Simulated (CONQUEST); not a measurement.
Crystal: AlN.

```xyz
4
Lattice="3.0886 0.0000 0.0000 0.0000 3.0886 0.0000 0.0000 0.0000 4.3680" Properties=species:S:1:pos:R:3 pbc="T T T"
Al    0.0000    0.0000    0.0000
Al    1.5443    1.5443    2.1840
N     0.0000    1.5443    3.2760
N     1.5443    0.0000    1.0920
```

Measurements of this composition are mostly on another form, of space group No. 186.

Base run:

* Program: CONQUEST 1.3
* Functional: PBE
* Potentials or basis: PseudoDojo NC PBE, SZP, grid cutoff 150 Ha
* k mesh: 9 × 9 × 6
* Occupations: fermi-dirac, width 0.05 eV
* Spin: no spin polarisation

Its results: band gap on the k mesh 3.32 eV; pressure 9.7 GPa.

Q: After a change of settings the same cell gave: band gap on the k mesh 3.26 eV; pressure 7.1 GPa. Which change was it?
A. potentials or basis from PseudoDojo NC PBE, SZP, grid cutoff 150 Ha to PseudoDojo NC PBE, DZP, grid cutoff 150 Ha
B. k mesh from 9 × 9 × 6 to 6 × 6 × 5
C. k mesh from 9 × 9 × 6 to 5 × 5 × 4
D. k mesh from 9 × 9 × 6 to 7 × 7 × 5

A: A.

Caveats: an odd mesh through Γ misses points on the zone boundary, where band edges often lie; the basis of atomic orbitals isn't converged, which shifts pressures, moduli and gaps; the run breaks the cell's symmetry a little; the atomic basis is small (some runs).

Time and hardware: 8 timed runs behind this (PBE single point) took 14 s to 1.7 min of wall time each (median 34 s), on one thread of AMD EPYC 9R45 (Zen 5) or Intel Xeon Platinum 8488C (Sapphire Rapids). Launch command: `Conquest`. The hosts were shared with other jobs, which can slow a run.
